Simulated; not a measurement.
Crystal: LuAs.

```
CELL_PARAMETERS angstrom
0.00000 2.83819 2.83819
2.83819 0.00000 2.83819
2.83819 2.83819 0.00000
ATOMIC_POSITIONS crystal
Lu 0.50000 0.50000 0.50000
As 0.00000 0.00000 0.00000
```

The cell is a database's computed one.

Base run:

* Program: an electronic-structure code
* Functional: PBE
* Potentials or basis: built-in PAW
* Cutoff: 420 eV (not typed: the program's choice for these potentials)
* k mesh: 8 × 8 × 8
* Occupations: fermi-dirac, width 0.05 eV
* Spin: no spin polarisation

Its results: band gap on the k mesh none (metal or under the smearing width); pressure 0.9 GPa.

Q: After a change of settings the same cell gave: band gap on the k mesh none (metal or under the smearing width); pressure -5.5 GPa. Which change was it?
A. occupations from fermi-dirac, width 0.05 eV to gaussian, width 0.029 eV
B. k mesh from 8 × 8 × 8 to 6 × 6 × 6; spin from no spin polarisation to spin-orbit coupling, no magnetisation; potential files from those of the base run to others of the same set
C. functional from PBE to LDA

A: C.

LDA binds more tightly than PBE, so the same cell stands under less pressure.

Caveats: spin-orbit coupling is left out, which moves the levels of the heavy elements; the PAW data sets come from PBE, with cores solved anew for the run's functional, which leaves a small shift of forces and pressure (some runs).

Wall times with 2 atoms in the input: PBE single point (3 runs), 1.2 to 1.7 s each; PBE band structure, 3 s; LDA band structure, 4.3 s; PBE band structure with spin-orbit coupling, 23 s. They ran on 2 threads of Arm Neoverse V1. This isn't a like-for-like benchmark. The hosts were shared, and the program was a development build.
